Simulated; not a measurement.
CSO: the effect of functional

CSO:

```
S O C
1.0
     2.60072   -3.62786    0.00000
     2.60072    3.62786    0.00000
    -0.93099    0.00000    4.14162
S O C
1 1 1
Direct
  0.31168 0.31168 0.99850
  0.78374 0.78374 0.43643
  0.58039 0.58039 0.24835
```

The cell comes from a database or a generator and needn't be the stable form of this composition.

Alike in all runs:

```yaml
Program: an electronic-structure code
Task: band structure
Potentials_or_basis: all-electron LAPW, scalar-relativistic
Basis_error_allowed: 0.002 eV/atom
k_mesh: 7 × 7 × 7
Occupations: fermi-dirac, width 0.05 eV
Spin: no spin polarisation
```

```csv
functional,cutoff,gap on the mesh (eV),pressure (GPa),largest force (eV/Å)
PBEsol,786 eV (chosen from the basis error),4.91,-0.7,1.01
LDA,790 eV (chosen from the basis error),?,?,?
r2SCAN,786 eV (chosen from the basis error),5.37,-1.7,1.69
```

Problem. What does the run with functional LDA give?

Solution. gap on the mesh 4.78 eV; pressure -2.2 GPa; largest force 1.40 eV/Å.

Caveats: forces of over 1 eV/Å show positions far from the minimum, so gaps and moduli don't describe the material at rest.

Wall time of the runs with 3 atoms in the input: PBEsol band structure, 4.1 min; r2SCAN band structure, 4.8 min; LDA band structure, 4.9 min. They ran on 2 threads of AMD EPYC 7R43 (Zen 3). Each time covers all that its run computed. The hosts were shared with other jobs. The program was a development build.
